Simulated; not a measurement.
Does ZnCd3S4 in P-43m form from CdS and ZnS?

Plane-wave DFT with scalar-relativistic PAW potentials, cutoff 420 eV, Γ-centred meshes chosen by cell and gap, Gaussian smearing with energies taken to zero width. Every cell was relaxed (cell and atoms) in a run of its own, within the symmetry of its start. Functional: PBE.

The ternary relaxed to P-43m, 8 atoms in the computed cell, a = 5.803 Å; sites (symmetry × multiplicity) Zn -43m × 1, Cd -42.m × 3, S .3m × 4.

Total energies hold large constants for each element; a whole number of eV per atom of each element is taken off below, which cancels in a balanced reaction.

```tsv
compound	lowest structure computed	structures tried	V (Å³/atom)	gap on mesh (eV)	E (eV per formula unit, common shift removed)
ZnCd3S4	P-43m	1	24.43	1.21	-7.1366
CdS	P6_3mc	8	26.05	1.11	-1.8301
ZnS	F-43m	11	20.15	2.02	-1.7344
```

**Question.** Balance the reaction and work out its energy at 0 K.

**Answer.** The balance is 3 CdS + ZnS → ZnCd3S4. ΔE = 0.088 eV per formula unit, 11.0 meV/atom, and the volume changes by -0.6 %. This form of the ternary lies above these binaries, so at 0 K it is at best metastable, by at least this much: a few tens of meV per atom are within reach of entropy at synthesis temperatures (k_BT is 86 meV at 1000 K), though mixing entropy favours a disordered solid solution, not this ordered cell. Against the elements it is bound by 0.69 eV/atom, 63 times the size of this reaction energy: the binaries together are bound more strongly still, and stability is decided by the small difference. A lower form of a binary that wasn't tried would raise the value, and a lower form of the ternary would lower it.

Run times: 6 timed runs behind this (inputs of 2 to 32 atoms) needed 4 to 35 s of wall time each (median 13 s), on 1 to 10 threads of various AMD EPYC, Arm Neoverse and Intel Xeon processors (where recorded). Launch command of the longest: `dft run input.yaml --threads 2 --pin off --max-ram 5120MiB --backend cpu --events-out ev --progress --plain --runs-dir out`. Some hosts were shared with other jobs. The program was a development build.
